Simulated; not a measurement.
Crystal: CuCl2.

```
Cu Cl
1.0
     4.52065    0.00000    0.00000
     0.00000    4.52065    0.00000
     0.00000    0.00000    4.31771
Cu Cl
1 2
Direct
  0.00000 0.00000 0.00000
  0.00000 0.50000 0.00000
  0.50000 0.00000 0.00000
```

Measurements of this composition are mostly on another form, of space group No. 12.

* Program: an electronic-structure code
* Task: relaxation of cell and atoms
* Functional: PBEsol
* Potentials or basis: built-in PAW
* Cutoff: 420 eV (not typed: the program's choice for these potentials)
* k mesh: 6 × 6 × 6
* Occupations: fermi-dirac, width 0.05 eV
* Spin: no spin polarisation
* Hubbard terms: Cu d U = 2 eV

At the start: volume 29.41 Å³/atom.

Q: Where does the relaxation end?

A: It ends after 10 steps and the volume is 30.17 Å³/atom (+2.6 %); space group P4/mmm (No. 123, to 0.05 Å).

The path:
```
step  energy change (eV)  largest force (eV/Å)  volume (Å³)
   1              0.0000                0.0000        88.24
   2             -0.0126                0.0000        87.15
   3             -0.0171                0.0000        86.05
   4             -0.0171                0.0000        86.23
   5             -0.0171                0.0000        86.36
   6             -0.0171                0.0000        87.76
   7             -0.0172                0.0000        89.39
   8             -0.0171                0.0000        90.92
   9             -0.0172                0.0000        90.52
  10             -0.0174                0.0000        90.52
```

Final structure:
```xyz
3
Lattice="4.4602 0.0000 0.0000 0.0000 4.4602 0.0000 0.0000 0.0000 4.5503" Properties=species:S:1:pos:R:3 pbc="T T T"
Cu    0.0000    0.0000    0.0000
Cl    0.0000    2.2301    0.0000
Cl    2.2301    0.0000    0.0000
```

Caveat: the plane-wave basis is chosen anew once the cell has moved, so the energies of steps on either side of that aren't comparable; this functional lacks dispersion, which binds the layers, so the pressure and a relaxed spacing across them are unreliable; an odd number of electrons without spin polarisation forces a metal; a magnetic or distorted state may lie lower; the run has no spin polarisation; U without spin polarisation on a metal has little footing; the PAW data sets come from PBE, with cores solved anew for the run's functional, which leaves a small shift of forces and pressure.

Timing: the PBEsol+U cell relaxation behind this (3 atoms in its input) took 61 s on 2 threads of Intel Xeon at 2.5 GHz (Skylake/Cascade Lake), with a peak memory of 0.47 GiB. Command: `dft run input.yaml --threads 2 --pin off --max-ram 5632MiB --backend cpu --events-out ev --progress --plain --runs-dir out`. The host was shared, so the time is rough. The program was a development build.
